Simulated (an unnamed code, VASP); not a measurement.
# Cross-check of GaSb between VASP and the unnamed code

One calculation is typed for both programs; each brings its own data sets. How far apart do they land? The cell is taken from a series of runs on this material, whose earlier steps may have relaxed, scaled, displaced or heated it; both programs get it as it stands.

Main program and level: unnamed code; plane waves, with VASP 6.6.1 beside it; LDA.

## 1. The starting structure

Symmetry: Imm2, No. 44, orthorhombic system. The conventional cell has a = 4.275 Å, b = 4.363 Å, c = 5.995 Å, α = 90.00°, β = 90.00°, γ = 90.00°. Nearest to Ga lie 4 Sb at 2.62 to 2.64 Å. Nearest to Sb lie 4 Ga at 2.62 to 2.64 Å. Farther neighbours are not listed.

Structure file:

```xyz
2
Lattice="0.0311 3.0538 2.9974 3.0538 0.0311 2.9974 3.0849 3.0849 0.0000" Properties=species:S:1:pos:R:3 pbc="T T T"
Ga    3.0849    3.0849    5.9857
Sb    4.6273    4.6273    4.5052
```

## 2. VASP: zone-centre phonons, LDA

Second derivatives magnify differences that forces hide, and they need a tight electronic threshold.

Lines of VASP's logs that name or quote its potential files are left out.

The input, INCAR:

```
SYSTEM = GaSb
PREC = Accurate
ENCUT = 500
EDIFF = 1E-08
NELM = 120
ISMEAR = 1
SIGMA = 0.2
LREAL = .FALSE.
ALGO = Normal
GGA = CA
NBANDS = 15
LORBIT = 11
LWAVE = .FALSE.
LCHARG = .FALSE.
ISIF = 2
IBRION = 8
LASPH = .TRUE.
GGA_COMPAT = .FALSE.
KPAR = 2
```

The input, POSCAR:

```
GaSb
1.0
    0.0310692272      3.0537842319      2.9974012153
    3.0537842319      0.0310692272      2.9974012153
    3.0848534591      3.0848534591      0.0000000000
Ga Sb
1 1
Direct
    0.9984761849      0.9984761849      0.0015238151
    0.7515238151      0.7515238151      0.7484761849
```

The input, KPOINTS:

```
Automatic mesh
0
Gamma
12 12 12
0 0 0
```

Potentials, in the order of the species: Ga_d and Sb (LDA family, release 64).

On the command line:

```bash
$ mpirun -np 2 vasp_std
```

Numbers of over 12 decimals in the logs are rounded to 6 here.

The log of the run:

```text
[banner, memory and clock lines left out]
running    2 mpi-ranks, on    1 nodes
 distrk:  each k-point on    1 cores,    2 groups
 distr:  one band on    1 cores,    1 groups

 POSCAR found type information on POSCAR GaSb
 POSCAR found :  2 types and       2 ions
 LDA part: xc-table for (Slater(with rela. corr.)+CA(PZ))
 , standard interpolation
 POSCAR, INCAR and KPOINTS ok, starting setup
 FFT: planning ... GRIDC
 FFT: planning ... GRID_SOFT
 FFT: planning ... GRID
 WAVECAR not read
 entering main loop
       N       E                     dE             d eps       ncg     rms          rms(c)
DAV:   1     0.802652333002E+02    0.80265E+02   -0.85062E+03  8520   0.145E+03
DAV:   2    -0.249206624472E+01   -0.82757E+02   -0.79934E+02  9884   0.301E+02
DAV:   3    -0.868032593261E+01   -0.61883E+01   -0.61691E+01  9989   0.680E+01
DAV:   4    -0.879202928726E+01   -0.11170E+00   -0.11168E+00 10470   0.103E+01
DAV:   5    -0.879471969915E+01   -0.26904E-02   -0.26904E-02 10880   0.140E+00    0.338E+00
DAV:   6    -0.870491316604E+01    0.89807E-01   -0.75719E-02 12431   0.446E+00    0.197E+00
DAV:   7    -0.866874504046E+01    0.36168E-01   -0.52366E-02  9779   0.184E+00    0.293E-01
DAV:   8    -0.866847996758E+01    0.26507E-03   -0.48024E-03 10599   0.851E-01    0.981E-02
DAV:   9    -0.866855699645E+01   -0.77029E-04   -0.34715E-04  9959   0.165E-01    0.389E-02
DAV:  10    -0.866855006958E+01    0.69269E-05   -0.18147E-05 10962   0.364E-02    0.135E-02
DAV:  11    -0.866855236527E+01   -0.22957E-05   -0.43532E-06  9786   0.194E-02    0.507E-03
DAV:  12    -0.866855233933E+01    0.25939E-07   -0.22042E-07 10648   0.353E-03    0.118E-03
DAV:  13    -0.866855234834E+01   -0.90122E-08   -0.21635E-08 10297   0.137E-03
   1 F= -.86685523E+01 E0= -.86686868E+01  d E =0.403314E-03
 Linear response reoptimize wavefunctions to high precision
DAV:   1    -0.866855234836E+01   -0.18190E-10   -0.86875E-10  8603   0.373E-04
 Linear response DOF=           4
 Linear response progress:
  Degree of freedom:   1/  4
       N       E                     dE             d eps       ncg     rms          rms(c)
RMM:   1    -0.168238540351E+00   -0.16824E+00    0.93622E-02 32399   0.849E+00
RMM:   2    -0.166651863923E+00    0.15867E-02   -0.26300E-02 48973   0.137E+00    0.402E-02
RMM:   3    -0.166911019637E+00   -0.25916E-03   -0.35480E-03 50663   0.446E-01    0.264E-02
RMM:   4    -0.166871282375E+00    0.39737E-04   -0.17269E-03 55818   0.214E-01    0.144E-02
RMM:   5    -0.166879285921E+00   -0.80035E-05   -0.75682E-05 53924   0.544E-02    0.442E-03
RMM:   6    -0.166880659880E+00   -0.13740E-05   -0.13735E-05 54701   0.227E-02    0.523E-04
RMM:   7    -0.166874144023E+00    0.65159E-05   -0.92222E-06 53145   0.998E-03    0.638E-04
RMM:   8    -0.166877323236E+00   -0.31792E-05   -0.33798E-06 53808   0.454E-03    0.136E-04
RMM:   9    -0.166878213627E+00   -0.89039E-06   -0.21211E-06 53843   0.213E-03    0.791E-05
RMM:  10    -0.166878785171E+00   -0.57154E-06   -0.10484E-06 54871   0.106E-03    0.188E-05
RMM:  11    -0.166878689128E+00    0.96043E-07   -0.60542E-07 53599   0.525E-04    0.167E-05
RMM:  12    -0.166878764698E+00   -0.75570E-07   -0.33715E-07 54593   0.280E-04    0.898E-06
RMM:  13    -0.166878838313E+00   -0.73616E-07   -0.19787E-07 53735   0.158E-04    0.150E-06
RMM:  14    -0.166878827907E+00    0.10406E-07   -0.10885E-07 54869   0.975E-05    0.315E-06
RMM:  15    -0.166878869081E+00   -0.41173E-07   -0.60205E-08 53133   0.690E-05    0.272E-06
RMM:  16    -0.166878840924E+00    0.28156E-07   -0.22945E-08 51652   0.537E-05    0.139E-06
RMM:  17    -0.166878846623E+00   -0.56981E-08   -0.88668E-09 52779   0.452E-05    0.579E-07
 first order change of Fermi-energy  -0.41108E-05
 force on displaced ion       1 direction 1 :  -8.095   0.148  -0.000
 Linear response progress:
  Degree of freedom:   2/  4
       N       E                     dE             d eps       ncg     rms          rms(c)
RMM:   1    -0.168081009925E+00   -0.16808E+00    0.10141E-01 10421   0.852E+00
RMM:   2    -0.166738253081E+00    0.13428E-02   -0.27680E-02 15611   0.135E+00    0.404E-02
RMM:   3    -0.166808228617E+00   -0.69976E-04   -0.39285E-03 16126   0.457E-01    0.258E-02
RMM:   4    -0.166779089578E+00    0.29139E-04   -0.21691E-03 17714   0.227E-01    0.149E-02
RMM:   5    -0.166778288460E+00    0.80112E-06   -0.55505E-05 17144   0.554E-02    0.490E-03
RMM:   6    -0.166783469239E+00   -0.51808E-05   -0.23080E-05 17208   0.230E-02    0.109E-03
RMM:   7    -0.166771219799E+00    0.12249E-04   -0.82552E-06 16948   0.105E-02    0.625E-04
RMM:   8    -0.166772014383E+00   -0.79458E-06    0.52035E-06 16950   0.482E-03    0.276E-04
RMM:   9    -0.166774267979E+00   -0.22536E-05    0.31654E-06 17141   0.229E-03    0.560E-05
RMM:  10    -0.166774635634E+00   -0.36765E-06    0.18316E-06 17250   0.111E-03    0.498E-05
RMM:  11    -0.166774957058E+00   -0.32142E-06    0.10911E-06 17469   0.558E-04    0.193E-05
RMM:  12    -0.166775149974E+00   -0.19292E-06    0.62053E-07 17301   0.299E-04    0.106E-05
RMM:  13    -0.166775259180E+00   -0.10921E-06    0.33952E-07 17492   0.170E-04    0.107E-06
RMM:  14    -0.166775253776E+00    0.54042E-08    0.17319E-07 17469   0.107E-04    0.371E-06
RMM:  15    -0.166775285299E+00   -0.31522E-07    0.88832E-08 17341   0.753E-05    0.120E-06
RMM:  16    -0.166775298900E+00   -0.13602E-07    0.47422E-08 18610   0.595E-05    0.701E-08
 first order change of Fermi-energy  -0.10739E+01
 force on displaced ion       1 direction 3 :   0.000   0.000  -8.124
 Linear response progress:
  Degree of freedom:   3/  4
       N       E                     dE             d eps       ncg     rms          rms(c)
RMM:   1    -0.294695595890E-01   -0.29470E-01    0.92376E-04 52361   0.140E+00
RMM:   2    -0.265662710713E-01    0.29033E-02   -0.36857E-03 47841   0.397E-01    0.680E-02
RMM:   3    -0.265037541228E-01    0.62517E-04   -0.21903E-04 52995   0.107E-01    0.362E-02
RMM:   4    -0.265254204007E-01   -0.21666E-04   -0.42281E-05 53099   0.453E-02    0.458E-03
RMM:   5    -0.265308752802E-01   -0.54549E-05   -0.57488E-06 55026   0.156E-02    0.291E-03
RMM:   6    -0.265231174632E-01    0.77578E-05   -0.80668E-07 52954   0.503E-03    0.597E-04
RMM:   7    -0.265225465259E-01    0.57094E-06   -0.61687E-08 54804   0.152E-03    0.288E-04
RMM:   8    -0.265222666339E-01    0.27989E-06   -0.16160E-08 52397   0.551E-04    0.751E-05
RMM:   9    -0.265222553791E-01    0.11255E-07   -0.22543E-09 55139   0.208E-04    0.302E-05
RMM:  10    -0.265222550176E-01    0.36151E-09   -0.38216E-10 52041   0.853E-05    0.569E-06
 first order change of Fermi-energy   0.60713E-04
 force on displaced ion       2 direction 1 :  -8.115   0.141  -0.000
 Linear response progress:
  Degree of freedom:   4/  4
       N       E                     dE             d eps       ncg     rms          rms(c)
RMM:   1    -0.291669202272E-01   -0.29167E-01    0.25887E-03 16666   0.140E+00
RMM:   2    -0.265558797028E-01    0.26110E-02   -0.36690E-03 15399   0.388E-01    0.669E-02
RMM:   3    -0.264785166465E-01    0.77363E-04   -0.22745E-04 16926   0.105E-01    0.358E-02
RMM:   4    -0.264912157855E-01   -0.12699E-04   -0.47695E-05 17007   0.448E-02    0.459E-03
RMM:   5    -0.264959701566E-01   -0.47544E-05   -0.65237E-06 17779   0.157E-02    0.291E-03
RMM:   6    -0.264895682253E-01    0.64019E-05   -0.60307E-07 17015   0.490E-03    0.867E-04
RMM:   7    -0.264883338457E-01    0.12344E-05   -0.12891E-08 17439   0.148E-03    0.312E-04
RMM:   8    -0.264878087249E-01    0.52512E-06   -0.13137E-09 17035   0.544E-04    0.875E-05
RMM:   9    -0.264877671738E-01    0.41551E-07   -0.20184E-09 17443   0.198E-04    0.219E-05
RMM:  10    -0.264877828481E-01   -0.15674E-07    0.27583E-11 16668   0.782E-05    0.101E-05
RMM:  11    -0.264877785545E-01    0.42936E-08   -0.83990E-10 17277   0.343E-05    0.228E-06
 first order change of Fermi-energy   0.10744E+01
 force on displaced ion       2 direction 3 :  -0.000  -0.000  -8.135
 Linear response finished
```

Hardware: 2 MPI ranks of Intel Xeon 6975P-C (Granite Rapids), shared host.

Parts of OUTCAR (step 2):

```text
ion  position               nearest neighbor table
   1  0.998  0.998  0.002-   2 2.62   2 2.62   2 2.64   2 2.64
   2  0.752  0.752  0.748-   1 2.62   1 2.62   1 2.64   1 2.64

  LATTYP: Found a body centered orthorhombic cell.
 ALAT       =     4.2747645548
 B/A-ratio  =     1.0205571661
 C/A-ratio  =     1.4023702016

 Subroutine GETGRP returns: Found  4 space group operations
 (whereof  4 operations were pure point group operations)

The static configuration has the point symmetry C_2v.

 Found    280 irreducible k-points:

   k-points           NKPTS =    280   k-points in BZ     NKDIM =    280   number of bands    NBANDS=     15

   dimension x,y,z NGX =    32 NGY =   32 NGZ =   32
   dimension x,y,z NGXF=    64 NGYF=   64 NGZF=   64

   ENCUT  =  500.0 eV  36.75 Ry    6.06 a.u.   7.80  7.80  7.95*2*pi/ulx,y,z

   NELECT =      18.0000    total number of electrons

 k-points in reciprocal lattice and weights: Automatic mesh
   0.00000000  0.00000000  0.00000000       0.001
   0.08333333  0.00000000  0.00000000       0.002
   0.16666667  0.00000000  0.00000000       0.002
   0.25000000  0.00000000  0.00000000       0.002
   0.33333333  0.00000000  0.00000000       0.002
   0.41666667  0.00000000  0.00000000       0.002
   0.50000000  0.00000000  0.00000000       0.001
   0.08333333  0.08333333  0.00000000       0.001
   0.16666667  0.08333333  0.00000000       0.002
[...]
0.25000000  0.25000000  0.50000000       0.001
  -0.25000000  0.25000000  0.50000000       0.001

 average (electrostatic) potential at core
       1 -66.6713       2 -88.4381

  Total       -0.2210752     -0.2210752      0.0630865     -0.2888253      0.0000000      0.0000000
  in kB       -6.3364205     -6.3364205      1.8081758     -8.2782626      0.0000000      0.0000000
  external PRESSURE =      -3.6215550 kB  Pullay stress =       0.0000000 kB

  energy-cutoff  :      500.00
  volume of cell :       55.90
      direct lattice vectors                 reciprocal lattice vectors
     0.031069227  3.053784232  2.997401215    -0.165414205  0.165414205  0.166811169
     3.053784232  0.031069227  2.997401215     0.165414205 -0.165414205  0.166811169
     3.084853459  3.084853459  0.000000000     0.162082253  0.162082253 -0.166811169

 POSITION                                       TOTAL-FORCE (eV/Angst)
 -----------------------------------------------------------------------------------
      3.08485      3.08485      5.98567         0.000000      0.000000     -0.000288
      4.62728      4.62728      4.50524        -0.000000     -0.000000      0.000288
 -----------------------------------------------------------------------------------
    total drift:                               -0.000001     -0.000001     -0.001302

 Eigenvectors and eigenvalues of the dynamical matrix
 ----------------------------------------------------

   1 f  =    6.742792 THz    42.366212 2PiTHz  224.915332 cm-1    27.885935 meV
             X         Y         Z           dx          dy          dz
      3.084853  3.084853  5.985667     0.563693   -0.563693    0.000000
      4.627280  4.627280  4.505237    -0.426908    0.426908   -0.000000

   2 f  =    6.693710 THz    42.057819 2PiTHz  223.278127 cm-1    27.682947 meV
             X         Y         Z           dx          dy          dz
      3.084853  3.084853  5.985667    -0.000000    0.000000    0.797208
      4.627280  4.627280  4.505237     0.000000   -0.000000   -0.603705

   3 f  =    6.623044 THz    41.613814 2PiTHz  220.920974 cm-1    27.390698 meV
             X         Y         Z           dx          dy          dz
      3.084853  3.084853  5.985667     0.563509    0.563509   -0.000000
      4.627280  4.627280  4.505237    -0.427151   -0.427151    0.000000

   4 f/i=    0.002219 THz     0.013944 2PiTHz    0.074024 cm-1     0.009178 meV
             X         Y         Z           dx          dy          dz
      3.084853  3.084853  5.985667     0.000000   -0.000000    0.603705
      4.627280  4.627280  4.505237     0.000000   -0.000000    0.797208

   5 f/i=    0.002529 THz     0.015890 2PiTHz    0.084359 cm-1     0.010459 meV
             X         Y         Z           dx          dy          dz
      3.084853  3.084853  5.985667    -0.426908    0.426908    0.000000
      4.627280  4.627280  4.505237    -0.563693    0.563693    0.000000

   6 f/i=    0.005337 THz     0.033532 2PiTHz    0.178015 cm-1     0.022071 meV
             X         Y         Z           dx          dy          dz
      3.084853  3.084853  5.985667    -0.427151   -0.427151   -0.000000
      4.627280  4.627280  4.505237    -0.563509   -0.563509   -0.000000

 ELASTIC MODULI CONTR FROM IONIC RELAXATION (kBar)
 Direction    XX          YY          ZZ          XY          YZ          ZX
 --------------------------------------------------------------------------------
 XX          -0.3151     -0.3151     -0.4565      7.3870      0.0000      0.0000
 YY          -0.3151     -0.3151     -0.4565      7.3870      0.0000      0.0000
 ZZ          -0.4565     -0.4565     -0.6614     10.7031      0.0000      0.0000
 XY           7.3870      7.3870     10.7031   -173.2001      0.0000      0.0000
 YZ           0.0000      0.0000      0.0000      0.0000   -177.5102     19.8930
 ZX           0.0000      0.0000      0.0000      0.0000     19.8930   -161.2107
 --------------------------------------------------------------------------------
```

The gap is under twice the smearing width, so the edge states are partly filled and the run can't tell a small gap from a semimetal. Methfessel-Paxton smearing is not meant for a cell with a gap.

(Continued in part 2 of 2.)

[Lines on the potential files, build, host, timing and source positions are cut from VASP's logs without a mark.]

[Logs are printed without paths, hosts, clocks, repeated set-up lines and the standing remarks that a program may print on its own settings, such as how far it seeks lower states.]

[Hosts, paths, dates, database ids (printed as entryN), source tags and the programs' standing remarks are cut or masked in the printed files.]

[VASP runs that did not converge can be left out without a line of their own.]
